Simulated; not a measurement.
## What DFT gives for RbScS$_{2}$

```
CELL_PARAMETERS angstrom
1.90674 3.30257 0.00000
-1.90674 3.30257 0.00000
0.00000 -2.20171 7.51961
ATOMIC_POSITIONS crystal
Rb 0.00000 0.00000 0.00000
Sc 0.50000 0.50000 0.50000
S 0.22811 0.22811 0.68433
S 0.77189 0.77189 0.31567
```

Level: r2SCAN, no spin polarisation; 500 eV; 8×8×8 Γ-centred mesh; gaussian occupations (width 0.1337 eV); the program, fixed geometry.

Question: Metal or insulator? Give the gap.

Answer: The gap is 2.09 eV, indirect (the least direct gap found is 2.88 eV).

Question: Which element gives electrons and which takes them?

Answer: Bader charges in e: Rb +0.79, Sc +1.89, S -1.34. In the mean Sc gives up most and S takes most.

Question: What does the stress say?

Answer: The pressure is 1.7 GPa (compression positive), so with the atoms held at these fractions the cell would first expand.

Question: Describe some of the short contacts.

Answer: Sc–S at 2.60 Å: least valence density 0.31 e/Å³ and ELF 0.20 there. Rb–S at 3.24 Å: least valence density 0.10 e/Å³ and ELF 0.05 there, a closed-shell (ionic or weak) contact. Rb–Rb at 3.81 Å: least valence density 0.02 e/Å³ and ELF 0.01 there, so no covalent bond. Both are smooth PAW fields, read partly inside the augmentation spheres.

Question: Which atom feels the largest force, and which way?

Answer: The largest is on S4 (and as large on other atoms): 0.07 eV/Å, components (0.00, 0.00, -0.07). It makes 122° with the line to a nearest neighbour, Sc2 at 2.60 Å.

Origin: a database entry at a rescaled volume.

It took 40 s on 1 thread of Intel(R) Xeon(R) Platinum 8488C (Sapphire Rapids), with other jobs on the host, peak memory 0.73 GiB, starting from a saved density. The time holds forces, stress, Bader, DOS, bands, ELF.
